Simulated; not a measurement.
Level of theory: DFT, PBE+U (U_eff = 6 eV on Gd 4f), scalar-relativistic, collinear spin; plane waves to 420 eV with PAW datasets, 4×4×4 k-mesh, Gaussian smearing of 0.05 eV; PAW files: the program's generated set soft_2.

The calculation on GdXO4, where X is one element, gave:

```yaml
Space_group: P2/c (No. 13)
Conventional_cell: a = 5.203 Å, b = 5.589 Å, c = 5.394 Å, α = 90.00°, β = 96.71°, γ = 90.00°
Volume: 12.98 Å³/atom
Band_gap: 4.07 eV
Smallest_direct_gap: 4.38 eV (over both spins)
Magnetic_state: ferromagnetic
Site_spin_moments: Gd 6.87 μB
Spin_moment_of_the_cell: 14.00 μB
f_electrons_orthogonalised_atomic_orbitals: Gd 7.05
```

Sites: Gd on 2f, X on 2e, O on 4g, O on 4g.

Question: Which element is X?
A. Ta
B. W
C. Re
D. Lu

Answer: A. X is Ta, so the compound is GdTaO4.

The chain of runs began from a cell as deposited in COD, expanded in volume. The relaxed cell keeps the space group but stands far from the database's in volume, proportions or bond lengths, so the results may not describe the measured structure. The database's entry of this formula in the relaxed cell's space group, P2/c, has axes of 5.168 × 5.356 × 5.506 Å and 12.61 Å³/atom (1981), the relaxed one 5.203 × 5.394 × 5.589 Å and 12.98.

For elements this heavy, spin–orbit coupling would shift levels and gaps; it isn't included here. The run wasn't fully tested for a lower electronic state. Site moments are of spin, integrated over atomic spheres.

Time and hardware: 7 of the runs behind this (inputs of 12 atoms) took 79 s to 3.8 min of wall time each (median 2.2 min), on 4 threads of Arm Neoverse V2. Launch command: `dft run input.yaml --threads 4 --pin off --max-ram 8192MiB --backend cpu --events-out ev --progress --plain --runs-dir out`. The hosts were shared, and the program was a development build.
